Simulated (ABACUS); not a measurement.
# Bi (Im-3m) in ABACUS: settings compared, part 2 of 2

ABACUS 3.10.1. The steps go on from the part before.

## (5) Single point, rSCAN

Input file INPUT:

```
INPUT_PARAMETERS
suffix              Bi
calculation         scf
basis_type          pw
pseudo_dir          ./
latname             bcc
symmetry            1
dft_functional      MGGA_X_RSCAN+MGGA_C_RSCAN
ecutwfc             76
pseudo_rcut         10
nspin               1
nbands              18
ks_solver           dav
smearing_method     fd
smearing_sigma      0.00367493
scf_thr             1e-08
scf_nmax            100
mixing_type         broyden
mixing_beta         0.7
cal_force           1
cal_stress          1
mixing_tau          1
out_chg             1
kpar                4
```

Input file STRU:

```
ATOMIC_SPECIES
Bi 208.9804 Bi_ONCV_PBE-1.2.upf

LATTICE_CONSTANT
7.4887220801

ATOMIC_POSITIONS
Direct

Bi
0.0
1
0.0000000000 0.0000000000 0.0000000000 1 1 1
```

Input file KPT:

```
K_POINTS
0
Gamma
6 6 6 0 0 0
```

Potentials or basis: SG15 ONCV 1.2 PBE, plane waves.

The run is started by

```bash
$ OMP_NUM_THREADS=1 mpirun -np 4 abacus > log
```

running log:

```text
ABACUS v3.10.1

               Atomic-orbital Based Ab-initio Computation at UStc

 ------------------------------------------------------------------------------------

 READING GENERAL INFORMATION
                           global_out_dir = OUT.Bi/
                           global_in_card = INPUT
                               pseudo_dir = ./
                              orbital_dir =
                                    DSIZE = 4
                                    GSIZE = 1

 READING UNITCELL INFORMATION
                                    ntype = 1
                  lattice constant (Bohr) = 7.48872
              lattice constant (Angstrom) = 3.96286

 READING ATOM TYPE 1
                               atom label = Bi
                      L=0, number of zeta = 1
                      L=1, number of zeta = 1
                      L=2, number of zeta = 1
             number of atom for this type = 1

                        TOTAL ATOM NUMBER = 1
DIRECT COORDINATES
    atom                   x                   y                   z     mag                  vx                  vy                  vz
taud_Bi1            0.0000000000        0.0000000000        0.0000000000  0.0000        0.0000000000        0.0000000000        0.0000000000

                          Volume (Bohr^3) = 209.987
                             Volume (A^3) = 31.1169

 Lattice vectors: (Cartesian coordinate: in unit of a_0)
                 +0.5                +0.5                +0.5
                 -0.5                +0.5                +0.5
                 -0.5                -0.5                +0.5
 Reciprocal vectors: (Cartesian coordinate: in unit of 2 pi/a_0)
                   +1                  -0                  +1
                   -1                  +1                  -0
                   +0                  -1                  +1
 The esolver type has been set to : ksdft_pw

                PAO radial cut off (Bohr) = 10

 Read in pseudopotential file is Bi_ONCV_PBE-1.2.upf
                     pseudopotential type = NC
          exchange-correlation functional = PBE
                 nonlocal core correction = 0
[... 159 lines left out ...]
 Init Non-Local-Pseudopotential done.

                                     npwx = 2343

 -------------------------------------------
 SELF-CONSISTENT
 -------------------------------------------
                                 init_chg = atomic

 PW ALGORITHM --------------- ION=   1  ELEC=   1--------------------------------
 Notice: Threshold on eigenvalues was too large.
 hsover_error=0.15 > DRHO=0.00932662
 Origin diag ethr = 0.01
 New diag ethr = 6.21775e-05

 Density error is 0.00541337404402
                          Error Threshold = 6.21774748816e-05
----------------------------------------------------------
     Energy           Rydberg                 eV
----------------------------------------------------------
 E_KohnSham     -135.2607325256      -1840.3166780027
 E_Harris       -135.2352274677      -1839.9696638875
 E_Fermi        0.8546897243         11.6286502721
----------------------------------------------------------
[... 51 lines left out ...]
 Density error is 4.39899522967e-09
                          Error Threshold = 1.81740756976e-09
----------------------------------------------------------
     Energy           Rydberg                 eV
----------------------------------------------------------
 E_KohnSham     -135.2881265123      -1840.6893923125
 E_KS(sigma->0) -135.2876077987      -1840.6823348520
 E_Harris       -135.2890236610      -1840.7015986459
 E_band         -5.5275702252        -75.2064511579
 E_one_elec     -36.9421053843       -502.6231293425
 E_Hartree      26.1227667224        355.4184749500
 E_xc           -15.1263277638       -205.8042474030
 E_Ewald        -109.3414226595      -1487.6663755959
 E_entropy(-TS) -0.0010374272        -0.0141149211
 E_descf        0.0000000000         0.0000000000
 E_exx          0.0000000000         0.0000000000
 E_Fermi        0.8726653478         11.8732211772
----------------------------------------------------------

 charge density convergence is achieved
 final etot is -1840.6893923 eV
 EFERMI = 11.873221177 eV

 STATE ENERGY(eV) AND OCCUPATIONS    NSPIN == 1
 1/4 kpoint (Cartesian) = 0.0000 0.0000 0.0000 (2315 pws)
       1       -10.6405     0.00925926
       2       -10.6405     0.00925926
       3       -10.6405     0.00925926
       4       -10.4851     0.00925926
       5       -10.4851     0.00925926
       6       -2.14655     0.00925926
[... 59 lines left out ...]
       6       0.913106      0.0555556
[... 10 lines left out ...]
      17        33.8354        0.00000
      18        34.9266        0.00000

------------------------------------------------------------------------------------------
 TOTAL-FORCE (eV/Angstrom)
------------------------------------------------------------------------------------------
                       Bi1         0.0000000000         0.0000000000         0.0000000000
------------------------------------------------------------------------------------------

----------------------------------------------------------------
 TOTAL-STRESS (KBAR)
----------------------------------------------------------------
        -8.7009415500         0.0000000000        -0.0000000000
         0.0000000000        -8.7009415500        -0.0000000000
        -0.0000000000        -0.0000000000        -8.7009415500
----------------------------------------------------------------
 TOTAL-PRESSURE: -8.700942 KBAR

 --------------------------------------------
 !FINAL_ETOT_IS -1840.6893923125242054 eV
 --------------------------------------------
```

stdout:

```text
ABACUS v3.10.1

               Atomic-orbital Based Ab-initio Computation at UStc

 dft_functional readin is: MGGA_X_RSCAN+MGGA_C_RSCAN
 dft_functional in pseudopot file is: PBE
 Please make sure this is what you need

[... 33 lines left out ...]
 DA6     -1.84068939e+03  -2.68967671e-05   4.3990e-09   2.5602e-03
----------------------------------------------------------------
 TOTAL-STRESS (KBAR)
----------------------------------------------------------------
        -8.7009415500         0.0000000000        -0.0000000000
         0.0000000000        -8.7009415500        -0.0000000000
        -0.0000000000        -0.0000000000        -8.7009415500
----------------------------------------------------------------
 TOTAL-PRESSURE: -8.700942 KBAR
```

What came out:

* Free energy: -1840.6894 eV
* Pressure: -0.9 GPa
* Band gap on the k mesh: none (metal or under the smearing width)

Caveat: the k mesh is coarse (spacing up to 0.37 Å⁻¹), so the values aren't converged; the potentials were made for another functional, which shifts forces and pressure; spin-orbit coupling is left out, which moves the levels of the heavy elements.

## (6) Relaxation of cell and atoms, rSCAN

Changes to INPUT since step 5:

```diff
@@ -2,6 +2,5 @@
 suffix              Bi
-calculation         scf
+calculation         cell-relax
 basis_type          pw
 pseudo_dir          ./
-latname             bcc
 symmetry            1
@@ -11,3 +10,3 @@
 nspin               1
-nbands              18
+nbands              12
 ks_solver           dav
@@ -22,3 +21,7 @@
 mixing_tau          1
-out_chg             1
+relax_nmax          60
+force_thr_ev        0.005
+relax_method        cg
+out_stru            1
+stress_thr          0.5
 kpar                4
```

Input file STRU:

```
ATOMIC_SPECIES
Bi 208.9804 Bi_ONCV_PBE-1.2.upf

LATTICE_CONSTANT
1.8897261246

LATTICE_VECTORS
-1.9814305318 1.9814305318 1.9814305318
1.9814305318 -1.9814305318 1.9814305318
1.9814305318 1.9814305318 -1.9814305318

ATOMIC_POSITIONS
Cartesian

Bi
0.0
1
0.0000000000 0.0000000000 0.0000000000 1 1 1
```

KPT is that of step 5.

Potentials or basis: SG15 ONCV 1.2 PBE, plane waves.

The run is started by

```bash
$ OMP_NUM_THREADS=1 mpirun -np 4 abacus > log
```

The run converged. Its results:

| Property | Result |
| --- | --- |
| Free energy | -1840.6907 eV |
| Relaxed volume | 30.64 Å³/atom |
| Relaxed cell | a = 3.414 Å, b = 3.414 Å, c = 3.414 Å, α = 109.47°, β = 109.47°, γ = 109.47° |
| Space group after relaxing (to 0.05 Å) | Im-3m (No. 229) |
| Energy gained by relaxing | 1.3 meV/atom |
| Ionic steps | 3 |
| Pressure after relaxing | 0.0 GPa |
| Band gap on the k mesh | none (metal or under the smearing width) |

Step by step:
```tsv
step	energy change (eV)	largest force (eV/Å)	pressure (GPa)	volume (Å³)
1	0.0000	0.0000	-0.87	31.12
2	-0.0007	0.0000	0.60	30.33
3	-0.0013	0.0000	-0.01	30.64
```

Final structure:
```xyz
1
Lattice="-1.9713 1.9713 1.9713 1.9713 -1.9713 1.9713 1.9713 1.9713 -1.9713" Properties=species:S:1:pos:R:3 pbc="T T T"
Bi    0.0000    0.0000    0.0000
```

Levels at points of the mesh, in eV from the Fermi level:
```csv
k point,band 5,band 6,band 7,band 8,band 9,band 10
"(0.00, 0.00, 0.00)",-22.35,-14.12,5.46,5.46,5.46,10.04
"(0.50, 0.50, 0.00)",-22.25,-10.97,-5.03,1.80,3.91,7.03
"(0.50, 0.50, 0.50)",-22.28,-8.81,-1.69,-1.69,-1.69,4.60
```

Caveat: the k mesh is coarse (spacing up to 0.37 Å⁻¹), so the values aren't converged; the potentials were made for another functional, which shifts forces and pressure; spin-orbit coupling is left out, which moves the levels of the heavy elements.

## (7) Summary

```csv
task,level,cell,k mesh,cutoff (eV),radial cutoff of the potentials (pseudo_rcut),max steps of the relaxation,force threshold,optimiser,stress threshold,mesh quality,gap on the mesh (eV),pressure (GPa),relaxed volume (Å³/atom)
single point,BP86,as given,7 × 7 × 7,898,7 bohr,-,-,-,-,not flagged,none,2.4,-
relaxation of cell and atoms,BP86,relaxed,7 × 7 × 7,898,7 bohr,60,0.02 eV/Å,cg,0.5 kbar,not flagged,none,0.0,32.48
single point,rSCAN,as given,6 × 6 × 6,1034,10 bohr,-,-,-,-,coarse,none,-0.9,-
relaxation of cell and atoms,rSCAN,relaxed,6 × 6 × 6,1034,10 bohr,60,0.005 eV/Å,cg,0.5 kbar,coarse,none,0.0,30.64
```

Alike in all rows: potentials or basis SG15 ONCV 1.2 PBE, plane waves; no spin polarisation; smearing fermi-dirac 0.05 eV.

Caveats: some runs use coarse meshes; the potentials were made for another functional, which shifts forces and pressure; spin-orbit coupling is left out, which moves the levels of the heavy elements.

Absolute energies hang on the potentials; compare differences alone.
